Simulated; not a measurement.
CaIn (Pm-3m): several responses side by side

The conventional cell has a = 3.797 Å, b = 3.797 Å, c = 3.797 Å, α = 90.00°, β = 90.00°, γ = 90.00°. Around Ca (atom 1) lie 8 In at 3.29 Å. In (atom 2) has 8 Ca at 3.29 Å as nearest neighbours.

The structure is one entry of a database and needn't be the stable phase. The program runs use the cell relaxed by PAW under their functional.

(1) What do its conduction electrons give? (PBEsol, all-electron LAPW, scalar-relativistic; a = 3.797 Å; k mesh 10×10×10, fine mesh 16×16×16, Fermi-Dirac smearing of 0.050 eV, basis error target 1 meV/atom)

(2) How stiff is it? (PBEsol, all-electron LAPW, scalar-relativistic; a = 3.794 Å; k mesh 12×12×12, strains of ±0.005, Fermi-Dirac smearing of 0.100 eV, basis error target 0.5 meV/atom)

(3) How does it vibrate? (PBEsol, all-electron LAPW, scalar-relativistic; a = 3.797 Å; k mesh 10×10×10, Fermi-Dirac smearing of 0.050 eV, basis error target 1 meV/atom; q mesh 2×2×2)

Results:

(1) Fermi-surface sums: N(E_F) = 0.46 states/eV/atom, ħω_p (r.m.s. of x, y, z) = 6.0 eV, Fermi speed = 0.88×10⁶ m/s.

(2) Elastic moduli (Hill averages, relaxed ions; θ_D from sound speeds over directions): B = 38.5 GPa, G = 21.7 GPa, C11 = 49.4 GPa, C44 = 40.8 GPa, ν = 0.263, θ_D = 224 K.

(3) Harmonic phonons by finite displacements (negative means unstable): highest mode = 193 cm⁻¹, lowest at X = 71.2 cm⁻¹, lowest at M = 30.9 cm⁻¹, lowest at R = 71.4 cm⁻¹, highest at Γ = 157 cm⁻¹.

Caveats: these sums move with the mesh, by several per cent and more for small sheets (Fermi surface); responses of metals move with mesh and smearing (moduli, phonons).

Wall time of the runs, where recorded: PBEsol band structure (2 atoms), 59 s on one thread of Intel Xeon Platinum 8488C (Sapphire Rapids); PBEsol elastic-constant run (2 atoms), 5.7 min on one thread of Arm Neoverse V2; PBEsol phonon run, 10 min on one thread of Arm Neoverse V2. Launch command of the longest: `dft run input.yaml --threads 1 --pin off --max-ram 3072MiB --backend cpu --events-out ev --progress --plain --runs-dir out`. Each time covers all that its run computed. The hosts were shared, and the program was a development build.
